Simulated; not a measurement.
Put Ge2Mo in P4/nmm (No. 129): Ge on 4f; Mo on 2c.

The calculation used an electronic-structure code, DFT PBE, scalar-relativistic, plane waves, PAW. Cutoff 420 eV, Γ-centred mesh, Gaussian smearing, no spin polarisation.

Formation energies are uncorrected and refer to the elements' standard structures at the same level.

Task: Which cell and coordinates does it relax to?

Result:

Space group P4/nmm:1 (No. 129). a = 4.426 Å, b = 4.426 Å, c = 5.475 Å, α = 90.00°, β = 90.00°, γ = 90.00°
```
atom  site  symmetry       x       y       z
  Ge    4f      2mm.  0.5000  0.5000  0.7294
  Mo    2c       4mm  0.5000  0.0000  0.9762
```

Ge is surrounded by 1 Ge at 2.51 Å, 4 Mo at 2.59–2.74 Å, 1 Ge at 2.96 Å and 4 Ge at 3.13 Å; Mo has 8 Ge at 2.59–2.74 Å and 4 Mo at 3.14 Å. Another local minimum with the same sites may exist.

Task: And its energy and gap?

Result: The formation energy is +0.07 eV/atom and the gap on the 8×8×8 mesh of the 6-atom cell is 0 eV (a metal). It can't be a ground state, since the elements alone are lower.

The last run used Gaussian smearing of 0.10 eV. A structure relaxed within its symmetry needn't be a true minimum. Another cell of Ge2Mo relaxed alike, in Pnma (a cell as deposited in COD), lies 229 meV/atom lower, so this cell isn't the stable form at this level.

Wall-clock times, where recorded: PBE single point (2 runs, 6 atoms), 6.7 to 21 s each; PBE cell relaxation (3 runs, 6 to 12 atoms), 1.8 to 18 min each. They ran on one thread of AMD EPYC 7R43 (Zen 3). This isn't a like-for-like benchmark. The hosts were shared with other jobs. The program was a development build.
